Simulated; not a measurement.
Relaxing HfSi2

Computed with an electronic-structure code, DFT PBE, scalar-relativistic, plane waves, PAW. Cutoff 420 eV, Γ-centred k mesh, Gaussian smearing, no spin polarisation in the final step.

The start is a database structure of HfSi2, space group Cmcm (No. 63).

```
CELL_PARAMETERS angstrom
1.83600 -7.28500 0.00000
1.83600 7.28500 0.00000
0.00000 0.00000 3.64100
ATOMIC_POSITIONS crystal
Hf 0.89400 0.10600 0.75000
Hf 0.10600 0.89400 0.25000
Si 0.55900 0.44100 0.75000
Si 0.44100 0.55900 0.25000
Si 0.25000 0.75000 0.75000
Si 0.75000 0.25000 0.25000
```

Steps on the 6×6×6 mesh (6 atoms). 4 of 5 steps are shown, and the free energy counts from the last. Trial steps that were taken back and renewals of the plane-wave basis can be among the rows.

| step | ΔF (meV/atom) | V (Å³/atom) | P (GPa) | largest force component (eV/Å) |
| --- | --- | --- | --- | --- |
| 1 | 9.3 | 16.23 | 1.27 | 0.652 |
| 2 | 3.0 | 16.53 | -1.41 | 0.399 |
| 3 | 0.2 | 16.44 | -0.43 | 0.076 |
| 5 | 0.0 | 16.39 | 0.03 | 0.007 |

A final relaxation ran on a 10×10×10 mesh. The relaxed crystal, Cmcm (No. 63):

Space group Cmcm (No. 63). a = 3.683 Å, b = 14.592 Å, c = 3.660 Å, α = 90.00°, β = 90.00°, γ = 90.00°
```tsv
atom	site	symmetry	x	y	z
Hf	4c	m2m	0.0000	0.1055	0.2500
Si	4c	m2m	0.0000	0.4457	0.2500
Si	4c	m2m	0.5000	0.2497	0.2500
```

- Volume per atom: 16.39 Å³
- Density: 7.93 g/cm³
- Energy over the elements: -0.56 eV/atom
- Gap on the 10×10×10 mesh: 0 eV (a metal)

Formation energies are uncorrected and refer to the elements' standard structures at the same level.

The final run used a 10×10×10 mesh on its 6-atom cell and 0.10 eV smearing. The k mesh leaves about 4 meV/atom of noise in metals. Spin–orbit coupling is left out.

A structure relaxed within its symmetry needn't be a true minimum.

Time and hardware: 5 timed runs behind this (inputs of 2 to 6 atoms) took 1.4 s to 3.3 min of wall time each (median 16 s), on one thread (processor not recorded). Among them: PBE single point, 9.5 s; PBE cell relaxation (2 runs), 55 s to 3.3 min each. The times give a sense of scale, and aren't a controlled comparison. The program was a development build.
